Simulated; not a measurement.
# Zr₃N₄: 91Zr NMR of the central transition

Cell: a structure deposited in the COD, its atoms then relaxed with PBE in this cell.

Space group I-43d (No. 220); a = 6.7400 Å.

```csv
site,Wyckoff,site symmetry,x,y,z
Zr,12a,-4..,0.3750,0.0000,0.2500
N,16c,.3.,0.0687,0.0687,0.0687
```

One atom of each set is listed; the run and its k-mesh use a cell of 14 atoms with edges of 5.84, 5.84, 5.84 Å.

Method: Kohn–Sham DFT, PBE, plane waves and PAW, scalar-relativistic, 420 eV cutoff, Γ-centred 6×6×6 k-points, Fermi–Dirac smearing 0.02 eV.

91Zr has I = 5/2 and Q = -176.0 mb (Pyykkö 2018); at 9.4 T its Larmor frequency is ν₀ = 37.4 MHz. Only the quadrupole interaction is simulated: positions count from each site's isotropic chemical shift, and shift anisotropy, dipolar and J coupling are left out.

Problem. Simulate the second-order pattern (static powder, Gaussian broadening 50 kHz) of site Zr (8 N at 2.23–2.44 Å).

Solution. The calculation gives C_Q = -42.5 MHz and η = 0.00, so ν_Q = 6.37 MHz and the centre of gravity lies at -7758 ppm (-290 kHz).

(offset (kHz), height): (-1065.1, 0), (-1021.3, 4), (-977.6, 67), (-933.8, 100), (-890.0, 64), (-846.2, 50), (-802.4, 42), (-758.6, 38), (-714.9, 35), (-671.1, 33), (-627.3, 31), (-583.5, 29), (-539.7, 29), (-496.0, 27), (-452.2, 27), (-408.4, 26), (-364.6, 26), (-320.8, 25), (-277.0, 25), (-233.3, 25), (-189.5, 24), (-145.7, 25), (-101.9, 24), (-58.1, 25), (-14.3, 23), (29.4, 19), (73.2, 19), (117.0, 20), (160.8, 21), (204.6, 22), (248.3, 23), (292.1, 25), (335.9, 27), (379.7, 30), (423.5, 35), (467.3, 45), (511.0, 71), (554.8, 47), (598.6, 3), (642.4, 0)

An axis of threefold or higher order runs through Zr, so V_zz lies along it and η is zero.

With ν_Q/ν₀ up to 0.17, terms beyond second order are no longer negligible.

Without spin–orbit coupling (the program notes it for Zr) the gradients can shift by some per cent, and by up to a factor of two, as the program warns.

Timing: the run behind this (14 atoms in its input) took 18 s of wall time on 4 threads of Intel Xeon Platinum 8259CL (Skylake/Cascade Lake). The command was `dft run input.yaml --threads 4 --pin off --max-ram 8192MiB --backend cpu --events-out ev --progress --plain --runs-dir out`. The host was shared with other jobs. The program was a development build.
